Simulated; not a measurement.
Debugging an equation of state with a fit of PbSe, space group Fm-3m (Python API).

The script, `pbse.py`:
```python
"""Energy against volume for PbSe, with a fit."""

import dft
import numpy as np

vectors0 = np.array([
    [0.0, 3.06065, 3.06065],
    [3.06065, 0.0, 3.06065],
    [3.06065, 3.06065, 0.0],
])
sites = [
    ("Pb", (0.0, 0.0, 0.0)),
    ("Se", (0.5, 0.5, 0.5)),
]


def crystal_on(cell):
    crystal = dft.Crystal(lattice=dft.Lattice.of(cell))
    for symbol, position in sites:
        crystal = crystal.atom(symbol, position)
    return crystal

# uniform scaling of the cell
volumes, energies, pressures = [], [], []
for scale in np.linspace(0.92, 1.08, 7):
    cell = vectors0 * scale ** (1 / 3)
    setup = crystal_on(cell).calculation()
    setup = setup.functional("r2SCAN")
    setup = setup.basis(37 * dft.Ry)
    setup = setup.occupations("gaussian", width=2.0)
    setup = setup.scf(tolerance=1e-09, max_iterations=95)
    setup = setup.kpoints(6, 6, 6)
    setup = setup.stress()
    summary = setup.run().report
    volumes.append(abs(np.linalg.det(cell)) / len(sites))
    energies.append(summary["free_energy_ev"] / len(sites))
    pressures.append(np.trace(summary["stress_gpa"]) / 3)
    print(f"V = {volumes[-1]:8.4f} A^3/atom  F = {energies[-1]:.5f} eV/atom  P = {pressures[-1]:8.3f} GPa")

# third-order Birch-Murnaghan: a cubic in V^(-2/3)
x = np.array(volumes) ** (-2 / 3)
poly = np.polynomial.Polynomial.fit(x, energies, 3).convert()
roots = poly.deriv().roots()
x0 = min((r.real for r in roots if abs(r.imag) < 1e-9 and poly.deriv(2)(r.real) > 0), key=lambda r: abs(r - x.mean()))
v0 = x0 ** -1.5
b0 = 4 / 9 * poly.deriv(2)(x0) * v0 ** (-7 / 3) * 160.21766
b1 = 4 + 2 / 3 * x0 * poly.deriv(3)(x0) / poly.deriv(2)(x0)
print(f"V0 = {v0:.4f} A^3/atom, B0 = {b0:.1f} GPa, dB/dP = {b1:.2f}")
```

`python pbse.py` gives:
```text
DeckWarning: output.stress: scf.convergence.dr2_threshold = 1e-9 eV is looser than the 2e-10 eV advised for a printed stress (1e-10 eV for each atom of the cell: 2). What an SCF threshold leaves in a [...]
V =  26.3772 A^3/atom  F = -8700.30321 eV/atom  P =    7.640 GPa
V =  27.1418 A^3/atom  F = -8700.33475 eV/atom  P =    5.631 GPa
V =  27.9063 A^3/atom  F = -8700.35739 eV/atom  P =    3.903 GPa
V =  28.6709 A^3/atom  F = -8700.37238 eV/atom  P =    2.416 GPa
V =  29.4354 A^3/atom  F = -8700.38078 eV/atom  P =    1.137 GPa
V =  30.2000 A^3/atom  F = -8700.38352 eV/atom  P =    0.039 GPa
V =  30.9645 A^3/atom  F = -8700.38140 eV/atom  P =   -0.904 GPa
V0 = 30.2293 A^3/atom, B0 = 40.1 GPa, dB/dP = 4.92
```
(Warnings from the package without file and line, shortened.)

The script ran to its end, but the result can't be trusted. Why?

The fault: the smearing width is far too large. The change:

```diff
--- before
+++ after
@@ -29,3 +29,3 @@
     setup = setup.basis(37 * dft.Ry)
-    setup = setup.occupations("gaussian", width=2.0)
+    setup = setup.occupations("Fixed")
     setup = setup.scf(tolerance=1e-09, max_iterations=95)
```

With that change:

```console
$ python pbse.py
DeckWarning: output.stress: scf.convergence.dr2_threshold = 1e-9 eV is looser than the 2e-10 eV advised for a printed stress (1e-10 eV for each atom of the cell: 2). What an SCF threshold leaves in a [...]
V =  26.3772 A^3/atom  F = -8700.10441 eV/atom  P =    7.243 GPa
V =  27.1418 A^3/atom  F = -8700.13361 eV/atom  P =    5.045 GPa
V =  27.9063 A^3/atom  F = -8700.15302 eV/atom  P =    3.137 GPa
V =  28.6709 A^3/atom  F = -8700.16394 eV/atom  P =    1.480 GPa
V =  29.4354 A^3/atom  F = -8700.16749 eV/atom  P =    0.040 GPa
V =  30.2000 A^3/atom  F = -8700.16462 eV/atom  P =   -1.212 GPa
V =  30.9645 A^3/atom  F = -8700.15618 eV/atom  P =   -2.301 GPa
V0 = 29.4583 A^3/atom, B0 = 51.5 GPa, dB/dP = 4.37
```
(Warnings from the package without file and line, shortened.)

Caveats:
- Total energies depend on the potentials; only differences at equal settings carry meaning.
- For a gap this small the mesh is coarse, and bands can meet between its points.
- Pressure is positive in compression.
- Spin-orbit coupling, which matters for elements this heavy, is left out.
- The starting cell is as deposited in a crystallographic database; the results hold for this polymorph, which needn't be the stable one.
- Timing: 26 s on 1 thread of Arm Neoverse V1 (shared host), peak memory 0.6 GiB.
